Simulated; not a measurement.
The system is CrAgO2.

```
Ag Cr O
1.0
     1.49250    0.86170    6.17000
    -1.49250    0.86170    6.17000
     0.00000   -1.72339    6.17000
Ag Cr O
1 1 2
Direct
  0.00000 0.00000 0.00000
  0.50000 0.50000 0.50000
  0.88810 0.88810 0.88810
  0.11190 0.11190 0.11190
```

Base run:

- Program: an electronic-structure code
- Functional: r2SCAN
- Potentials or basis: all-electron LAPW, scalar-relativistic
- Cutoff: 373 eV
- Density cutoff: 1492 eV
- Basis error allowed: 0.002 eV/atom
- k mesh: 10 × 10 × 10
- Occupations: fermi-dirac, width 0.05 eV
- Spin: collinear spin, ferromagnetic start
- Starting moments: [0.0, 3.0, 0.0, 0.0] μB

Its results: band gap on the k mesh 1.46 eV, indirect (least direct gap 1.93 eV); pressure 0.1 GPa; net moment 3.00 μB per cell; site moments Ag +0.02; Cr +2.70; O +0.01 μB; largest force 0.572 eV/Å.

Problem. The run is repeated on the same cell with these changes: functional from r2SCAN to LDA. What comes out?

Solution. Band gap on the k mesh 0.34 eV, indirect (least direct gap 0.67 eV); pressure -9.6 GPa; net moment 3.00 μB per cell; site moments Ag +0.03; Cr +2.64; O +0.01 μB; largest force 0.764 eV/Å.

r2SCAN gives the wider gap, since meta-GGAs in the generalised Kohn-Sham scheme recover part of the derivative discontinuity.

Caveats: a cell with one magnetic atom can't hold antiferromagnetic order, which such compounds often take.

Not every run made on this cell is shown here.

Wall-clock times with 4 atoms in the input: LDA band structure, 69 s; r2SCAN band structure, 84 s. They ran on 4 threads of Intel Xeon at 2.7 GHz. Launch command: `dft run input.yaml --threads 4 --pin off --max-ram 12288MiB --backend cpu --events-out ev --progress --plain --runs-dir out`. This isn't a like-for-like benchmark. The hosts were shared, so the times are rough. The program was a development build.
